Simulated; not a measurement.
PBE, HSE06, BLYP against experiment: the band gap of 7 crystals

Computed band gap (eV) beside measured values. Gaps hold for the cell as given (a database cell, not always the measured one). They are the smaller of the mesh's gap and, where one was run, the band path's. † marks indirect gaps read on the mesh alone; where an edge lies between its points they come out too high, by up to a few tenths of an eV. Brackets give the space group and the cell's volume in Å³ per atom. Spin polarisation and spin-orbit coupling are off unless named.

- PBE: unnamed code (all-electron LAPW, scalar-relativistic); k meshes of 343 to 2197 points
- HSE06: unnamed code (PAW datasets made for the crystal); cutoffs 270 to 600 eV; k meshes of 216 to 1000 points
- BLYP: unnamed code (all-electron LAPW, scalar-relativistic); k meshes of 343 to 2197 points

| crystal | measured | T (K) | PBE | HSE06 | BLYP |
| --- | --- | --- | --- | --- | --- |
| PbTe (Fm-3m; 33.73) | 0.19 | 4 | 0.73 | 1.11 | 0.83 |
| MgO (Fm-3m; 9.22) | 7.77 | 295 | 4.86 | 6.61 | ? |
| C (Fd-3m; 5.67) | 5.47 | 300 | 4.15 | 5.32† | 4.45 |
| GaAs (F-43m; 22.59) | 1.52 | 1 | 0.52 | 1.43 | ? |
| SiC (F-43m; 10.35) | 2.42 | - | 1.36 | 2.23† | 1.70 |
| BN (F-43m; 5.96) | 6.4 | 300 | 4.46 | 5.77† | 4.85 |
| PbSe (Fm-3m; 28.67) | 0.28 | 300 | 0.29 | 0.68 | ? |

Measured values are compiled from printed reference works, often rounded. A dash under T means that the source gives none. Measured gaps of wide-gap crystals can be optical edges, which lie under the fundamental gap.

Problem. What would BLYP give where the table is open?

Solution. MgO 5.14; GaAs 0.35; PbSe 0.41 eV. Over all rows, as printed, its mean signed error is -0.90 eV and its mean absolute error 1.12 eV. Semilocal Kohn-Sham gaps usually fall short of quasiparticle gaps. The runs are for a static lattice, while the measurements hold temperature and zero-point motion. No column holds spin-orbit coupling, which bears on the band edges of PbTe, GaAs, PbSe and lowers the gaps of lead salts by tenths of an eV. Exact exchange on meshes of this size isn't fully converged. Semilocal gaps of lead salts at or over the measured ones come from the missing coupling. Columns can differ in potentials, basis sets, cutoffs, meshes and task within a row, which adds scatter of its own. Where several set-ups ran one level, the entry is one near their median; a run lay far from it for MgO, BN, PbTe, GaAs.

Wall time of the runs with 2 atoms in the input, where recorded: PBE band structure (7 runs), 3.8 to 41 s each; BLYP band structure (7 runs), 3.9 to 30 s each; HSE06 single point (6 runs), 2.2 to 23 min each. They ran on one thread of various AMD EPYC, Arm Neoverse and Intel Xeon processors. Launch command: `dft run input.yaml --threads 1 --pin off --max-ram 3072MiB --backend cpu --events-out ev --progress --plain --runs-dir out`. This isn't a like-for-like benchmark. The hosts were shared, so the times are rough. The program was a development build.
